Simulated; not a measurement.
Input and command of a calculation (plane waves; scalar-relativistic PAW potentials unless the input names others):

```yaml
crystal:
  lattice:
    - [0.0, 4.0263163774, 4.1968182013]
    - [2.3690654962, 0.0, 4.1968182013]
    - [2.3690654962, 4.0263163774, 0.0]
  atoms:
    - { symbol: Al, position: [0.0790116663, 0.4209883337, 0.0790116663] }
    - { symbol: Al, position: [0.4209883337, 0.0790116663, 0.4209883337] }
    - { symbol: Al, position: [0.1709883337, 0.8290116663, 0.1709883337] }
    - { symbol: Al, position: [0.8290116663, 0.1709883337, 0.8290116663] }
    - { symbol: Ru, position: [0.75, 0.75, 0.75] }
    - { symbol: Ru, position: [0.5, 0.5, 0.5] }
basis:
  ecutwfc: 420
  ecutrho_ratio: 1
kpoints:
  mp_grid: { grid: [10, 10, 10] }
hamiltonian:
  xc: pbe
scf:
  occupations: { method: gaussian, width: 0.03 }
  max_iter: 75
output:
  forces: true
  eigenvalues: true
  stress: true
```

```bash
dft run input.yaml --threads 2 --pin off --max-ram 5120MiB --backend cpu --events-out ev --progress --plain --runs-dir out
```

Abridged log:
```
Basis set: ecut = 420 eV, 1557 PW (Γ), exchange–correlation on 60×60×48 points (8 copies of the dense FFT grid, shifted against one another)
Bands: 28, of which v1, the nominal top of the filled ones, is band 22 counted from 1 (21 counted from 0)
Symmetry: 8 space group operations
k-points: 171 of 1000
SCF iter   1: F=—  HF=-13911.819440 eV  |F-HF|=—  |Δ(HF+E_count)|=         —  Δρ=4.82e-3  dr2=1.42e-2  ethr=1.77e-3  ⟨swp⟩=7.2  Hψ=22841  notcnv=0  defer=5
SCF iter   2: F=—  HF=-13911.817439 eV  |F-HF|=—  |Δ(HF+E_count)|=   2.00e-3  Δρ=2.36e-3  dr2=2.09e-3  ethr=3.24e-5  ⟨swp⟩=2.0  Hψ=9005  notcnv=0  defer=82
SCF iter   3: F=—  HF=-13911.817920 eV  |F-HF|=—  |Δ(HF+E_count)|=   4.81e-4  Δρ=4.08e-4  dr2=4.13e-5  ethr=4.75e-6  ⟨swp⟩=2.8  Hψ=7040  notcnv=0  defer=16
automatic band count: iteration 3 solves 27 bands in place of 28: the levels show a gap, and the empty bands left out lie too high to hold charge; the band table lists the bands solved (type scf.n_extra_bands for more)
SCF iter   4: F=—  HF=-13911.818197 eV  |F-HF|=—  |Δ(HF+E_count)|=   2.77e-4  Δρ=4.53e-5  dr2=9.82e-7  ethr=9.39e-8  ⟨swp⟩=2.8  Hψ=7454  notcnv=0  defer=16
SCF iter   5: F=-13911.818197 eV  HF=-13911.818197 eV  |F-HF|=2.53e-8  |Δ(HF+E_count)|=   1.94e-7  Δρ=8.29e-6  dr2=4.36e-8  ethr=2.23e-9  ⟨swp⟩=2.0  Hψ=8259  notcnv=0  defer=16
SCF iter   6: F=-13911.818197 eV  HF=-13911.818197 eV  |F-HF|=8.55e-11  |Δ(HF+E_count)|=  1.27e-10  Δρ=1.50e-6  dr2=6.01e-10  ethr=9.92e-11  ⟨swp⟩=3.8  Hψ=15481  notcnv=0
SCF 1 converged in 6 iterations: F = -13911.818197 eV  dr2 = 6.01e-10
SCF converged after 6 iterations
Free energy (F): -13911.818197 eV
Harris-Foulkes:  -13911.818197 eV  (|F-HF|=8.55e-11)
Internal energy: -13911.818197 eV  (E = F + TS)
E sigma→0 (E₀):  -13911.818197 eV
Fermi energy:    14.659879 eV
--- Forces (eV/Å), atoms counted from 1 ---
  atom   1  Al     0.00000000    -0.07620981     0.00000000
  atom   2  Al     0.00000000     0.07620981     0.00000000
  atom   3  Al     0.00000000     0.07620981     0.00000000
  atom   4  Al     0.00000000    -0.07620981     0.00000000
  atom   5  Ru     0.00000000     0.00000000     0.00000000
  atom   6  Ru     0.00000000     0.00000000     0.00000000
--- Stress (GPa, compression-positive) ---
        9.775238       0.000000       0.000000
        0.000000       8.779852       0.000000
        0.000000       0.000000      26.235313
  P = ⅓ Tr σ = 14.9301 GPa (149.301 kbar)
```

Task: What is wrong with this input?

Result: The fault is a density cutoff too low for products of the waves, which reach up to 4 times the waves' cutoff (basis.ecutrho_ratio: not typed → 1, the first being the value of the sound run). Setting it back cures it. The log, from which this was withheld above, says: «Warning: basis.ecutrho_ratio = 1 (ecutrho = 420 eV) is below the records' recommended 1680 eV» «settings of this run that can trade accuracy for cost: basis.ecutrho_ratio < 4. Do not mix this run's numbers with those of runs without the same settings; the input reference describes each key» The run converged all the same, with an energy at zero smearing 91.10 meV/atom below the reference's, pressure 14.93 GPa, largest force 0.076 eV/Å, gap on the mesh 0.42 eV, so convergence alone doesn't show that an input is right. A reference run from the same start on usual settings converged with pressure 11.06 GPa, largest force 0.073 eV/Å, gap on the mesh 0.38 eV.

The run took 22 s on 2 threads of Intel(R) Xeon(R) Processor @ 2.70GHz, with other jobs on the host, peak memory 0.61 GiB.